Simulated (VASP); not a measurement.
# BaO2 (I4/mmm) in VASP: a series of runs

Aim: see how the results for BaO2 move with the level of theory and the settings. Levels: PBE, PBEsol. Tasks: equation of state.

Everything below comes from runs of VASP 6.6.1. Logs are shortened: lines on timing, memory, paths and dates and some standing lists are left out, and cuts for length are marked.

## (1) The structure

Symmetry: I4/mmm, No. 139, tetragonal system. Conventional cell: a = 3.802 Å, b = 3.802 Å, c = 6.779 Å, α = 90.00°, β = 90.00°, γ = 90.00°. Ba (site symmetry 4/mmm) is surrounded by 10 O at 2.65 to 2.79 Å. Around O (site symmetry 4mm) lie 1 O at 1.48 Å.

## (2) Equation of state, PBE, 15.35 Å³/atom (volume scaled by 0.94)

The input, INCAR:

```
PREC = Accurate
ENCUT = 520
EDIFF = 1E-7
ISMEAR = -1
SIGMA = 0.05
LREAL = F
LASPH = T
NELM = 80
ALGO = Normal
ISIF = 2
LWAVE = F
LCHARG = F
GGA = PE
NBANDS = 18
```

The input, KPOINTS:

```
regular mesh
0
Gamma
  10 10 10
```

The input, POSCAR:

```
BaO2
1.0
   -1.8619972754      1.8619972754      3.3201111983
    1.8619972754     -1.8619972754      3.3201111983
    1.8619972754      1.8619972754     -3.3201111983
Ba O
1 2
Direct
    0.0000000000      0.0000000000      0.0000000000
    0.6093000000      0.6093000000      0.0000000000
    0.3907000000      0.3907000000      0.0000000000
```

Potentials or basis: VASP PAW PBE potentials, release 64 (Ba_sv, O).

Run with:

```
$ cat potpaw_PBE.64/Ba_sv/POTCAR potpaw_PBE.64/O/POTCAR > POTCAR
$ mpirun -np 1 vasp_std > vasp.out
```

OUTCAR:

```text
PREC = Accurate
   ENCUT = 520
   EDIFF = 1E-7
   ISMEAR = -1
   LREAL = F
   LASPH = T
   NELM = 80
   ISIF = 2
   GGA = PE

 Found    102 irreducible k-points:

 Following reciprocal coordinates:
            Coordinates               Weight
  0.000000  0.000000  0.000000      1.000000
  0.100000 -0.000000  0.000000      8.000000
  0.200000 -0.000000  0.000000      8.000000
  0.300000  0.000000 -0.000000      8.000000
  0.400000  0.000000 -0.000000      8.000000
  0.500000  0.000000 -0.000000      4.000000
   k-points           NKPTS =    102   k-points in BZ     NKDIM =    102   number of bands    NBANDS=     18
   number of dos      NEDOS =    301   number of ions     NIONS =      3
   total plane-waves  NPLWV =  32768
   dimension x,y,z NGX =    32 NGY =   32 NGZ =   32
   dimension x,y,z NGXF=    64 NGYF=   64 NGZF=   64
   ions per type =               1   2
   NGX,Y,Z   is equivalent  to a cutoff of  12.55, 12.55, 12.55 a.u.
   NGXF,Y,Z  is equivalent  to a cutoff of  25.11, 25.11, 25.11 a.u.
 SYSTEM =  unknown system
   PREC   = accura    normal or accurate (medium, high low for compatibility)
   ISTART =      0    job   : 0-new  1-cont  2-samecut
   ICHARG =      2    charge: 1-file 2-atom 10-const
   ISPIN  =      1    spin polarized calculation?
   LNONCOLLINEAR =      F non collinear calculations
   LSORBIT =      F    spin-orbit coupling
   LASPH  =      T    aspherical Exc in radial PAW
   ENCUT  =  520.0 eV  38.22 Ry    6.18 a.u.   7.88  7.88  7.88*2*pi/ulx,y,z
   NELM   =     80;   NELMIN=  2; NELMDL= -5     # of ELM steps
   EDIFF  = 0.1E-06   stopping-criterion for ELM
   LREAL  =      F    real-space projection
   EDIFFG = 0.1E-05   stopping-criterion for IOM
   NSW    =      0    number of steps for IOM
   IBRION =     -1    ionic relax: 0-MD 1-quasi-New 2-CG
   NFREE  =      0    steps in history (QN), initial steepest desc. (CG)
   ISIF   =      2    stress and relaxation
   ISYM   =      2    0-nonsym 1-usesym 2-fastsym
   POTIM  = 0.5000    time-step for ionic-motion
   TEBEG  =    0.0;   TEEND  =   0.0 temperature during run
   PSTRESS=    0.0 pullay stress
   NELECT =      22.0000    total number of electrons
   NUPDOWN=      -1.0000    fix difference up-down
   EMIN   =  10.00;   EMAX   =-10.00  energy-range for DOS
   EFERMI =   0.00;   METHOD = LEGACY
   ISMEAR =    -1;   SIGMA  =   0.05  broadening in eV -4-tet -1-fermi 0-gaus
   EFERMI_NEDOS =   21; number of points for ismear=-14 and -15
   IALGO  =     38    algorithm
   IMIX   =      4    mixing-type and parameters
     AMIX     =   0.40;   BMIX     =  1.00
     AMIX_MAG =   1.60;   BMIX_MAG =  1.00
  volume/ion in A,a.u.               =      15.35       103.57
  Fermi-wavevector in a.u.,A,eV,Ry     =   1.279849  2.418564 22.286535  1.638014
  Thomas-Fermi vector in A             =   2.412311
   LORBIT       =      0    0 simple, 1 ext, 2 COOP (PROOUT), +10 PAW based schemes
   GGA     = PE    functional components
   LHFCALC =     F    Hartree Fock is set to
   AEXX    =    0.0000 exact exchange contribution
   IVDW    =     0    specifies the selected vdW correction
   LEPSILON=     F    determine dielectric tensor
   LRPA    =     F    only Hartree local field effects (RPA)
 non-spin polarized calculation
  energy-cutoff  :      520.00
  volume of cell :       46.04
 maximum number of plane-waves:      1262
   NGX = 15   NGY = 15   NGZ = 15

 number of electron      22.0000007 magnetization

 Free energy of the ion-electron system (eV)
  ---------------------------------------------------
  ext. energy  EPLUGINS =         0.00000000
  ---------------------------------------------------
  free energy    TOTEN  =       -17.16586576 eV

  energy without entropy =      -17.16586576  energy(sigma->0) =      -17.16586576

 E-fermi :   4.0583     XC(G=0): -10.3030

 val. band max:        2.9339789708   @ k =   0.5000   0.5000   0.5000
 cond. band min:       4.9707026193   @ k =   0.5000   0.5000   0.5000
 fundamental gap:      2.0367236485
 Fermi energy:         4.0582971217

 k-point     1 :       0.0000    0.0000    0.0000
  band No.  band energies     occupation
      1     -23.3706      2.00000
      2     -18.1548      2.00000
      3     -11.4177      2.00000
      4      -7.9467      2.00000
      5      -7.9467      2.00000
      6      -7.9159      2.00000
      7      -3.6758      2.00000
      8      -0.7204      2.00000
      9      -0.7204      2.00000
     10       1.6338      2.00000
     11       1.6338      2.00000
     12       6.2142      0.00000
     13       7.9711      0.00000
     14       8.6214      0.00000
     15      10.4448      0.00000
     16      10.5967      0.00000
     17      11.1780      0.00000
     18      11.1780      0.00000

 k-point     2 :       0.1000   -0.0000    0.0000
  band No.  band energies     occupation
      1     -23.3350      2.00000
      2     -18.2047      2.00000
      3     -11.4374      2.00000
      4      -7.9964      2.00000
      5      -7.9758      2.00000
      6      -7.9248      2.00000
      7      -3.5155      2.00000
      8      -0.8783      2.00000
      9      -0.8562      2.00000
     10       1.6874      2.00000
     11       1.7160      2.00000
     12       6.4226      0.00000
     13       8.2949      0.00000
     14       8.3509      0.00000
     15      10.6468      0.00000
     16      10.6800      0.00000
     17      10.9536      0.00000
     18      11.1177      0.00000

 k-point     3 :       0.2000   -0.0000    0.0000
  band No.  band energies     occupation
      1     -23.2385      2.00000
      2     -18.3392      2.00000
      3     -11.4892      2.00000
      4      -8.1822      2.00000
      5      -8.0531      2.00000
      6      -7.8650      2.00000
      7      -3.1083      2.00000
      8      -1.2550      2.00000
      9      -1.1953      2.00000
     10       1.8491      2.00000
     11       1.9366      2.00000
     12       6.9905      0.00000
     13       7.6917      0.00000
     14       9.2606      0.00000
     15       9.9512      0.00000
     16      10.9418      0.00000
     17      11.3009      0.00000
     18      11.6146      0.00000

 k-point     4 :       0.3000    0.0000   -0.0000
  band No.  band energies     occupation
      1     -23.1114      2.00000
      2     -18.5138      2.00000
      3     -11.5532      2.00000
      4      -8.3834      2.00000
      5      -8.1398      2.00000
      6      -7.7857      2.00000
      7      -2.6177      2.00000
      8      -1.6664      2.00000
      9      -1.5900      2.00000
     10       2.1019      2.00000
     11       2.2254      2.00000
     12       7.0454      0.00000
     13       7.7329      0.00000
     14       9.1448      0.00000
     15      10.6992      0.00000
     16      10.7569      0.00000
     17      12.0757      0.00000
     18      12.4301      0.00000

 k-point     5 :       0.4000    0.0000   -0.0000
  band No.  band energies     occupation
      1     -23.0011      2.00000
      2     -18.6630      2.00000
      3     -11.6045      2.00000
      4      -8.5289      2.00000
      5      -8.2038      2.00000
      6      -7.7165      2.00000
      7      -2.2233      2.00000
      8      -1.9654      2.00000
      9      -1.8950      2.00000
     10       2.3644      2.00000
     11       2.4765      2.00000
     12       6.5387      0.00000
     13       8.1284      0.00000
     14       8.9883      0.00000
     15      10.4728      0.00000
     16      12.0622      0.00000
     17      12.7285      0.00000
     18      13.3313      0.00000

 k-point     6 :       0.5000    0.0000   -0.0000
  band No.  band energies     occupation
      1     -22.9569      2.00000
      2     -18.7222      2.00000
      3     -11.6242      2.00000
      4      -8.5812      2.00000
      5      -8.2269      2.00000
      6      -7.6888      2.00000
      7      -2.1035      2.00000
      8      -2.0413      2.00000
      9      -2.0089      2.00000
     10       2.4833      2.00000
     11       2.5775      2.00000
     12       6.3395      0.00000
     13       8.0722      0.00000
     14       9.1755      0.00000
     15      10.3783      0.00000
     16      12.6439      0.00000
     17      12.9879      0.00000
     18      13.9089      0.00000

 [... further k-points ...]

------------------------ aborting loop because EDIFF is reached ----------------------------------------

  FORCE on cell =-STRESS in cart. coord.  units (eV):
  Direction    XX          YY          ZZ          XY          YZ          ZX
  --------------------------------------------------------------------------------------
  -------------------------------------------------------------------------------------
  Total        3.1085873      3.1085873      4.3898992      0.0000000      0.0000000      0.0000000
  in kB      108.1690344    108.1690344    152.7546454      0.0000000      0.0000000      0.0000000
  external PRESSURE =     123.0309048 kB  Pullay stress =       0.0000000 kB

 VOLUME and BASIS-vectors are now :
 -----------------------------------------------------------------------------
  energy-cutoff  :      520.00
  volume of cell :       46.04
      direct lattice vectors                 reciprocal lattice vectors
    -1.861997275  1.861997275  3.320111198     0.000000000  0.268528857  0.150597366
     1.861997275 -1.861997275  3.320111198     0.268528857  0.000000000  0.150597366
     1.861997275  1.861997275 -3.320111198     0.268528857  0.268528857  0.000000000

 POSITION                                       TOTAL-FORCE (eV/Angst)
 -----------------------------------------------------------------------------------
      0.00000      0.00000      0.00000        -0.000000     -0.000000      0.000000
      0.00000      0.00000      4.04589        -0.000000     -0.000000      0.902865
      0.00000      0.00000      2.59433         0.000000      0.000000     -0.902865
 -----------------------------------------------------------------------------------
    total drift:                                0.000000      0.000000     -0.000000

  FREE ENERGIE OF THE ION-ELECTRON SYSTEM (eV)
  ---------------------------------------------------
  free  energy   TOTEN  =       -17.1658657562 eV

  energy  without entropy=      -17.1658657562  energy(sigma->0) =      -17.16586576
```

It took 1.7 min on 1 thread of Intel Xeon Platinum 8488C (Sapphire Rapids), shared host; peak memory 0.23 GiB.

Results:

- Free energy: -17.1659 eV
- Pressure: 12.3 GPa
- Largest force: 0.903 eV/Å
- Band gap on the k mesh: 2.04 eV, direct

Caveat: spin-orbit coupling is left out, which moves the levels of the heavy elements.

## (3) Equation of state, PBE, 15.67 Å³/atom (volume scaled by 0.96)

The input, INCAR:

```
PREC = Accurate
ENCUT = 520
EDIFF = 1E-7
ISMEAR = -1
SIGMA = 0.05
LREAL = False
LASPH = True
NELM = 100
ALGO = Normal
ISIF = 2
LWAVE = False
LCHARG = False
GGA = PE
NBANDS = 18
```

KPOINTS is that of step 2.

The input, POSCAR:

```
BaO2
1.0
   -1.8751103644      1.8751103644      3.3434930334
    1.8751103644     -1.8751103644      3.3434930334
    1.8751103644      1.8751103644     -3.3434930334
Ba O
1 2
Direct
    0.0000000000      0.0000000000      0.0000000000
    0.6093000000      0.6093000000      0.0000000000
    0.3907000000      0.3907000000      0.0000000000
```

Potentials or basis: VASP PAW PBE potentials, release 64 (Ba_sv, O).

Run with:

```
$ cat potpaw_PBE.64/Ba_sv/POTCAR potpaw_PBE.64/O/POTCAR > POTCAR
$ mpirun -np 1 vasp_std > vasp.out
```

It took 96 s on 1 thread of Intel Xeon Platinum 8488C (Sapphire Rapids), shared host; peak memory 0.22 GiB.

The run converged. Its results:

| Property | Result |
| --- | --- |
| Free energy | -17.2340 eV |
| Pressure | 9.6 GPa |
| Largest force | 0.684 eV/Å |
| Band gap on the k mesh | 2.08 eV, direct |

Caveat: spin-orbit coupling is left out, which moves the levels of the heavy elements.

(Continued in part 2 of 2.)
